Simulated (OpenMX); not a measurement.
# MoP (P-6m2) in OpenMX: notebook, part 2 of 2

OpenMX 3.8.5. Earlier steps stand in the parts before.

### 3 Single point, PBE, 14.35 Å³/atom

MoP.dat reads:

```
System.CurrrentDirectory             ./
System.Name                          MoP
DATA.PATH                            ./DFT_DATA13
level.of.stdout                      1
level.of.fileout                     0
Species.Number                       2
<Definition.of.Atomic.Species
  Mo  Mo7.0-s3p2d1           Mo_PBE13
  P   P7.0-s2p2d1            P_PBE13
Definition.of.Atomic.Species>

Atoms.Number                         2
Atoms.SpeciesAndCoordinates.Unit     FRAC
<Atoms.SpeciesAndCoordinates
    1  Mo    0.0000000000    0.0000000000    0.0000000000   7.000  7.000
    2  P     0.3333333333    0.6666666667    0.5000000000   2.500  2.500
Atoms.SpeciesAndCoordinates>

Atoms.UnitVectors.Unit               Ang
<Atoms.UnitVectors
     3.2230000000    0.0000000000    0.0000000000
    -1.6115000000    2.7911998764    0.0000000000
     0.0000000000    0.0000000000    3.1910000000
Atoms.UnitVectors>

scf.XcType                           GGA-PBE
scf.SpinPolarization                 off
scf.ElectronicTemperature            580.226
scf.energycutoff                     400.0
scf.maxIter                          100
scf.EigenvalueSolver                 band
scf.Kgrid                            11 11 9
scf.Mixing.Type                      rmm-diisk
scf.Init.Mixing.Weight               0.05
scf.Min.Mixing.Weight                0.001
scf.Max.Mixing.Weight                0.3
scf.Mixing.History                   25
scf.Mixing.StartPulay                8
scf.criterion                        1.0e-8
MD.Type                              nomd
```

Potentials or basis: OpenMX 2013 PBE set, Mo7.0-s3p2d1, P7.0-s2p2d1, fixed grid of 35 × 35 × 40 points.

Started as:

```
openmx MoP.dat -nt 1 > MoP.std
```

MoP.out:

```text
Required cutoff energy (Ryd) for 3D-grids = 400.0000
      Used cutoff energy (Ryd) for 3D-grids = 434.5665, 434.5665, 434.2786
  Num. of grids of a-, b-, and c-axes = 35, 35, 40

  Num.Grid1.    35
  Num.Grid2.    35
  Num.Grid3.    40

  Cell_Volume =    193.720041867187 (Bohr^3)
  GridVol     =      0.003953470242 (Bohr^3)
  Cell vectors (bohr) of the grid cell (gtv)
    gtv_a =  0.174016767463,  0.000000000000,  0.000000000000
    gtv_b = -0.087008383731,  0.150702941307,  0.000000000000
    gtv_c =  0.000000000000,  0.000000000000,  0.150752890739
    |gtv_a| =  0.174016767463
    |gtv_b| =  0.174016767463
    |gtv_c| =  0.150752890739

***********************************************************

***********************************************************
                  SCF history at MD= 1
***********************************************************

   SCF=   1  NormRD=  1.000000000000  Uele= -17.250188719503
   SCF=   2  NormRD=  1.394364766004  Uele= -17.349588463635
   SCF=   3  NormRD=  1.336140230500  Uele= -17.375744967998
   SCF=   4  NormRD=  0.683539286494  Uele= -17.686521934218
   SCF=   5  NormRD=  0.370783589152  Uele= -17.876793783611
   SCF=   6  NormRD=  0.252575355640  Uele= -17.932967449614
   SCF=   7  NormRD=  0.175234318661  Uele= -17.956930803420
   SCF=   8  NormRD=  0.121963052067  Uele= -17.971430226356
   SCF=   9  NormRD=  0.006096397132  Uele= -17.999439820554
   SCF=  10  NormRD=  0.000767456774  Uele= -17.997663163660
   SCF=  11  NormRD=  0.000785285436  Uele= -17.997119612420
   SCF=  12  NormRD=  0.000026317213  Uele= -17.997401977219
   SCF=  13  NormRD=  0.000001971079  Uele= -17.997391649093
   SCF=  14  NormRD=  0.000000193371  Uele= -17.997392155037
   SCF=  15  NormRD=  0.000000058823  Uele= -17.997392131152
   SCF=  16  NormRD=  0.000000003637  Uele= -17.997392126408

***********************************************************
        Total energy (Hartree) at MD = 1
***********************************************************

  Uele.        -17.997392126408

  Ukin.         24.874894191464
  UH0.       -1241.770033803859
  UH1.           0.018940792818
  Una.         -32.660571248478
  Unl.           3.724728823368
  Uxc0.         -6.159526047741
  Uxc1.         -6.159526047741
  Ucore.      1181.225764536060
  Uhub.          0.000000000000
  Ucs.           0.000000000000
  Uzs.           0.000000000000
  Uzo.           0.000000000000
  Uef.           0.000000000000
  UvdW           0.000000000000
  Utot.        -76.905328804107

  Note:
[... 19 lines left out ...]
  (see also PRB 72, 045121(2005) for the energy contributions)

  Chemical potential (Hartree)      -0.188192624786

***********************************************************
           Eigenvalues (Hartree) of SCF KS-eq.
***********************************************************

   Chemical Potential (Hatree) =  -0.18819262478553
   Number of States            =  19.00000000000001
   Eigenvalues
              Up-spin           Down-spin

   kloop=0
   k1=  -0.45454 k2=  -0.45455 k3=  -0.44444

    1   -2.44015271084066  -2.44015271084066
    2   -1.50377038986779  -1.50377038986779
    3   -1.49763251964491  -1.49763251964491
    4   -1.48921249595747  -1.48921249595747
    5   -0.59521797502253  -0.59521797502253
    6   -0.41806892883084  -0.41806892883084
[... 9 lines left out ...]
   16    0.13246083426563   0.13246083426563
   17    0.41072043166963   0.41072043166963
   [... 10 higher levels ...]

   kloop=1
   k1=  -0.45454 k2=  -0.45455 k3=  -0.33333

    1   -2.44023834776242  -2.44023834776242
    2   -1.50172300326063  -1.50172300326063
    3   -1.49800064244552  -1.49800064244552
    4   -1.48964596653876  -1.48964596653876
    5   -0.59554358583643  -0.59554358583643
    6   -0.43267899206988  -0.43267899206988
[... 9 lines left out ...]
   16    0.19855458235024   0.19855458235024
   17    0.33247914412065   0.33247914412065
   [... 10 higher levels ...]

   [... 542 further k-points ...]

   kloop=544
   k1=   0.00000 k2=  -0.00000 k3=   0.00000

    1   -2.44196456615504  -2.44196456615504
    2   -1.49648980305580  -1.49648980305580
    3   -1.48705508112484  -1.48705508112484
    4   -1.48700019267936  -1.48700019267936
    5   -0.70005913074702  -0.70005913074702
    6   -0.34324211992259  -0.34324211992259
[... 9 lines left out ...]
   16    0.16025542243408   0.16025542243408
   17    0.18621003816261   0.18621003816261
   [... 10 higher levels ...]

***********************************************************
                   Mulliken populations
***********************************************************

  Total spin moment (muB)   0.000000000

                    Up spin      Down spin     Sum           Diff
      1   Mo      6.945539055  6.945539055  13.891078110   0.000000000
      2    P      2.554460945  2.554460945   5.108921890   0.000000000

 Sum of MulP: up   =     9.50000 down          =     9.50000
              total=    19.00000 ideal(neutral)=    19.00000

  Decomposed Mulliken populations

    1   Mo          Up spin      Down spin     Sum           Diff
            multiple
  s           0    0.999543442  0.999543442   1.999086884   0.000000000
   sum over m      0.999543442  0.999543442   1.999086884   0.000000000
  s           1    0.202228531  0.202228531   0.404457062   0.000000000
   sum over m      0.202228531  0.202228531   0.404457062   0.000000000
  s           2   -0.009153684 -0.009153684  -0.018307367   0.000000000
   sum over m     -0.009153684 -0.009153684  -0.018307367   0.000000000
   sum over m+mul  1.192618289  1.192618289   2.385236578   0.000000000
  px          0    0.995641162  0.995641162   1.991282324   0.000000000
  py          0    0.995645870  0.995645870   1.991291740   0.000000000
  pz          0    0.994068458  0.994068458   1.988136917   0.000000000
   sum over m      2.985355490  2.985355490   5.970710980   0.000000000
  px          1    0.083046039  0.083046039   0.166092078   0.000000000
  py          1    0.083099983  0.083099983   0.166199966   0.000000000
  pz          1    0.077643085  0.077643085   0.155286169   0.000000000
   sum over m      0.243789107  0.243789107   0.487578214   0.000000000
   sum over m+mul  3.229144597  3.229144597   6.458289194   0.000000000
  d3z^2-r^2   0    0.420833171  0.420833171   0.841666342   0.000000000
  dx^2-y^2    0    0.509751268  0.509751268   1.019502537   0.000000000
  dxy         0    0.510325962  0.510325962   1.020651924   0.000000000
  dxz         0    0.541469802  0.541469802   1.082939604   0.000000000
  dyz         0    0.541395966  0.541395966   1.082791932   0.000000000
   sum over m      2.523776169  2.523776169   5.047552338   0.000000000
   sum over m+mul  2.523776169  2.523776169   5.047552338   0.000000000

    2    P          Up spin      Down spin     Sum           Diff
            multiple
  s           0    0.772423991  0.772423991   1.544847981   0.000000000
   sum over m      0.772423991  0.772423991   1.544847981   0.000000000
  s           1   -0.001942482 -0.001942482  -0.003884965   0.000000000
   sum over m     -0.001942482 -0.001942482  -0.003884965   0.000000000
   sum over m+mul  0.770481508  0.770481508   1.540963016   0.000000000
  px          0    0.507131421  0.507131421   1.014262842   0.000000000
  py          0    0.507226858  0.507226858   1.014453716   0.000000000
  pz          0    0.515506426  0.515506426   1.031012852   0.000000000
   sum over m      1.529864705  1.529864705   3.059729410   0.000000000
  px          1    0.000993063  0.000993063   0.001986126   0.000000000
  py          1    0.000952934  0.000952934   0.001905868   0.000000000
  pz          1   -0.005378320 -0.005378320  -0.010756640   0.000000000
   sum over m     -0.003432322 -0.003432322  -0.006864645   0.000000000
   sum over m+mul  1.526432383  1.526432383   3.052864765   0.000000000
  d3z^2-r^2   0    0.048565988  0.048565988   0.097131977   0.000000000
  dx^2-y^2    0    0.047683455  0.047683455   0.095366909   0.000000000
  dxy         0    0.047678494  0.047678494   0.095356988   0.000000000
  dxz         0    0.056825736  0.056825736   0.113651471   0.000000000
  dyz         0    0.056793381  0.056793381   0.113586763   0.000000000
   sum over m      0.257547054  0.257547054   0.515094108   0.000000000
   sum over m+mul  0.257547054  0.257547054   0.515094108   0.000000000

***********************************************************
       xyz-coordinates (Ang) and forces (Hartree/Bohr)
***********************************************************

<coordinates.forces
  2
    1    Mo     0.00000   0.00000   0.00000  -0.000038571875  0.000123948396  0.000000000646
    2     P    -0.00000   1.86080   1.59550   0.000038522557 -0.000123919366 -0.000000000646
coordinates.forces>

***********************************************************
       Fractional coordinates of the final structure
***********************************************************

     1     Mo     0.00000000000000   0.00000000000000   0.00000000000000
     2      P     0.33333333330000   0.66666666670000   0.50000000000000
```

What came out:

```
Free energy            : -2092.7058 eV
Largest force          : 0.007 eV/Å
Band gap on the k mesh : none (metal or under the smearing width)
Mulliken charges       : Mo +0.11; P -0.11 e
```

Caveat: Mulliken charges move with the basis; the basis of atomic orbitals isn't converged, which shifts pressures, moduli and gaps.

### 4 Single point, PBE, 14.07 Å³/atom (volume scaled by 0.98)

MoP.dat, as its differences from that of step 3:

```diff
@@ -20,5 +20,5 @@
 <Atoms.UnitVectors
-     3.2230000000    0.0000000000    0.0000000000
-    -1.6115000000    2.7911998764    0.0000000000
-     0.0000000000    0.0000000000    3.1910000000
+     3.2013684757    0.0000000000    0.0000000000
+    -1.6006842379    2.7724664269    0.0000000000
+     0.0000000000    0.0000000000    3.1695832473
 Atoms.UnitVectors>
@@ -28,3 +28,2 @@
 scf.ElectronicTemperature            580.226
-scf.energycutoff                     400.0
 scf.maxIter                          100
@@ -40 +39,3 @@
 MD.Type                              nomd
+scf.Ngrid                            35 35 40
+scf.energycutoff                     400.0
```

Started as:

```
openmx MoP.dat -nt 1 > MoP.std
```

It converged, with:

```yaml
Free_energy: -2092.6744 eV
Largest_force: 0.007 eV/Å
Band_gap_on_the_k_mesh: none (metal or under the smearing width)
Mulliken_charges: Mo +0.10; P -0.10 e
```

Caveat: Mulliken charges move with the basis; the basis of atomic orbitals isn't converged, which shifts pressures, moduli and gaps.

### 5 Single point, PBE, 14.64 Å³/atom (volume scaled by 1.02)

MoP.dat, as its differences from that of step 4:

```diff
@@ -20,5 +20,5 @@
 <Atoms.UnitVectors
-     3.2013684757    0.0000000000    0.0000000000
-    -1.6006842379    2.7724664269    0.0000000000
-     0.0000000000    0.0000000000    3.1695832473
+     3.2443449929    0.0000000000    0.0000000000
+    -1.6221724965    2.8096851825    0.0000000000
+     0.0000000000    0.0000000000    3.2121330662
 Atoms.UnitVectors>
```

Started as:

```
openmx MoP.dat -nt 1 > MoP.std
```

The run converged. Its results:

| Property | Result |
| --- | --- |
| Free energy | -2092.7199 eV |
| Largest force | 0.006 eV/Å |
| Band gap on the k mesh | none (metal or under the smearing width) |
| Mulliken charges | Mo +0.11; P -0.11 e |

Caveat: Mulliken charges move with the basis; the basis of atomic orbitals isn't converged, which shifts pressures, moduli and gaps.

### 6 Single point, PBE, 13.78 Å³/atom (volume scaled by 0.96)

MoP.dat, as its differences from that of step 5:

```diff
@@ -20,5 +20,5 @@
 <Atoms.UnitVectors
-     3.2443449929    0.0000000000    0.0000000000
-    -1.6221724965    2.8096851825    0.0000000000
-     0.0000000000    0.0000000000    3.2121330662
+     3.1794406062    0.0000000000    0.0000000000
+    -1.5897203031    2.7534763348    0.0000000000
+     0.0000000000    0.0000000000    3.1478730917
 Atoms.UnitVectors>
```

Potentials or basis: OpenMX 2013 PBE set, Mo7.0-s3p2d1, P7.0-s2p2d1, fixed grid of 35 × 35 × 40 points.

Started as:

```
openmx MoP.dat -nt 1 > MoP.std
```

Results (log left out):

* Free energy: -2092.6231 eV
* Largest force: 0.007 eV/Å
* Band gap on the k mesh: none (metal or under the smearing width)
* Mulliken charges: Mo +0.10; P -0.10 e

Caveat: Mulliken charges move with the basis; the basis of atomic orbitals isn't converged, which shifts pressures, moduli and gaps.

### 7 Single point, PBE, 14.93 Å³/atom (volume scaled by 1.04)

MoP.dat, as its differences from that of step 6:

```diff
@@ -20,5 +20,5 @@
 <Atoms.UnitVectors
-     3.1794406062    0.0000000000    0.0000000000
-    -1.5897203031    2.7534763348    0.0000000000
-     0.0000000000    0.0000000000    3.1478730917
+     3.2654127585    0.0000000000    0.0000000000
+    -1.6327063793    2.8279304027    0.0000000000
+     0.0000000000    0.0000000000    3.2329916576
 Atoms.UnitVectors>
```

Started as:

```
openmx MoP.dat -nt 1 > MoP.std
```

The run converged. Its results:

```yaml
Free_energy: -2092.7179 eV
Largest_force: 0.006 eV/Å
Band_gap_on_the_k_mesh: none (metal or under the smearing width)
Mulliken_charges: Mo +0.12; P -0.12 e
```

Caveat: Mulliken charges move with the basis; the basis of atomic orbitals isn't converged, which shifts pressures, moduli and gaps.

### 8 Single point, PBE, 13.49 Å³/atom (volume scaled by 0.94)

MoP.dat, as its differences from that of step 7:

```diff
@@ -20,5 +20,5 @@
 <Atoms.UnitVectors
-     3.2654127585    0.0000000000    0.0000000000
-    -1.6327063793    2.8279304027    0.0000000000
-     0.0000000000    0.0000000000    3.2329916576
+     3.1572060284    0.0000000000    0.0000000000
+    -1.5786030142    2.7342206256    0.0000000000
+     0.0000000000    0.0000000000    3.1258592729
 Atoms.UnitVectors>
```

Started as:

```
openmx MoP.dat -nt 1 > MoP.std
```

It converged, with:

- Free energy: -2092.5497 eV
- Largest force: 0.008 eV/Å
- Band gap on the k mesh: none (metal or under the smearing width)
- Mulliken charges: Mo +0.09; P -0.09 e

Caveat: Mulliken charges move with the basis; the basis of atomic orbitals isn't converged, which shifts pressures, moduli and gaps.

### 9 Single point, PBE, 15.21 Å³/atom (volume scaled by 1.06)

MoP.dat, as its differences from that of step 8:

```diff
@@ -20,5 +20,5 @@
 <Atoms.UnitVectors
-     3.1572060284    0.0000000000    0.0000000000
-    -1.5786030142    2.7342206256    0.0000000000
-     0.0000000000    0.0000000000    3.1258592729
+     3.2862121267    0.0000000000    0.0000000000
+    -1.6431060633    2.8459431839    0.0000000000
+     0.0000000000    0.0000000000    3.2535845163
 Atoms.UnitVectors>
```

Potentials or basis: OpenMX 2013 PBE set, Mo7.0-s3p2d1, P7.0-s2p2d1, fixed grid of 35 × 35 × 40 points.

Started as:

```
openmx MoP.dat -nt 1 > MoP.std
```

It converged, with:

```yaml
Free_energy: -2092.7011 eV
Largest_force: 0.006 eV/Å
Band_gap_on_the_k_mesh: none (metal or under the smearing width)
Mulliken_charges: Mo +0.12; P -0.12 e
```

Caveat: Mulliken charges move with the basis; the basis of atomic orbitals isn't converged, which shifts pressures, moduli and gaps.

### 10 Equation of state, PBE

Potentials or basis: OpenMX 2013 PBE set, Mo7.0-s3p2d1, P7.0-s2p2d1, fixed grid of 35 × 35 × 40 points.

No new run: the results of the series are fitted here.

What came out:

```
Equilibrium volume                        : 14.74 Å³/atom
Bulk modulus at fixed shape and positions : 221 GPa
Pressure derivative of the bulk modulus   : 4.4 (rough: it moves with the points fitted)
```

Energy against volume, from the lowest point:
| volume (Å³/atom) | energy (meV/atom) |
| --- | --- |
| 13.492 | 85.08 |
| 13.779 | 48.37 |
| 14.066 | 22.72 |
| 14.353 | 7.01 |
| 14.640 | 0.00 |
| 14.927 | 0.98 |
| 15.214 | 9.36 |

Caveat: volumes in these bases differ from converged ones by about 1 %, for some elements by several; the cell was scaled at fixed shape and fractional positions, which overstates the stiffness of a crystal with free parameters, most of all of layers and chains; the basis of atomic orbitals isn't converged, which shifts pressures, moduli and gaps.
